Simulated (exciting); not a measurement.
# AlAs under changes of volume

One of the cells (22.675 Å³/atom); the others are scaled copies at fixed shape and fractional positions:

```xyz
2
Lattice="0.0000 2.8304 2.8304 2.8304 0.0000 2.8304 2.8304 2.8304 0.0000" Properties=species:S:1:pos:R:3 pbc="T T T"
As    4.2456    4.2456    4.2456
Al    0.0000    0.0000    0.0000
```

| Item | Value |
| --- | --- |
| Program | exciting sodium |
| Functional | PBE |
| Potentials or basis | all-electron LAPW+lo, shipped species files, valence relativity iora* |
| rgkmax | 9 |
| k mesh | 8 × 8 × 8 |
| Occupations | fermi-dirac, width 0.05 eV |
| Spin | no spin polarisation |

| volume (Å³/atom) | energy over the lowest point (meV/atom) | gap on the mesh (eV) |
| --- | --- | --- |
| 21.314 | 50.09 | 1.34 |
| 21.768 | 30.29 | 1.38 |
| 22.221 | 15.81 | 1.42 |
| 22.675 | ? | ? |
| 23.128 | 1.19 | 1.48 |
| 23.582 | 0.00 | 1.52 |
| 24.035 | 2.54 | 1.55 |

Task: What does the run at 22.675 Å³/atom give?

Result: Energy over the lowest point 6.14 meV/atom; gap on the mesh 1.45 eV.

Worked out: A Birch-Murnaghan fit of order 3 (a polynomial in V^(-2/3)) to the other rows has its minimum at 23.49 Å³/atom with B0 = V·E''(V) = 68 GPa and B' = 4.0. It gives 6.28 meV/atom at 22.675 Å³/atom, against the run's 6.14. A straight line through the other rows of the gap, of slope 1.73 eV per unit of ln V, gives 1.45 eV, against the run's 1.45.

Energies are extrapolated to zero smearing.

A mesh can miss the band edges. Spin-orbit coupling on As is left out.

Run times: 7 timed runs behind this (PBE equation of state; inputs of 2 atoms) needed 2.2 to 2.9 min of wall time each (median 2.5 min), on one thread of Intel Xeon Platinum 8488C (Sapphire Rapids). Launch command: `OMP_NUM_THREADS=1 exciting_smp`. The hosts were shared with other jobs, which can slow a run.
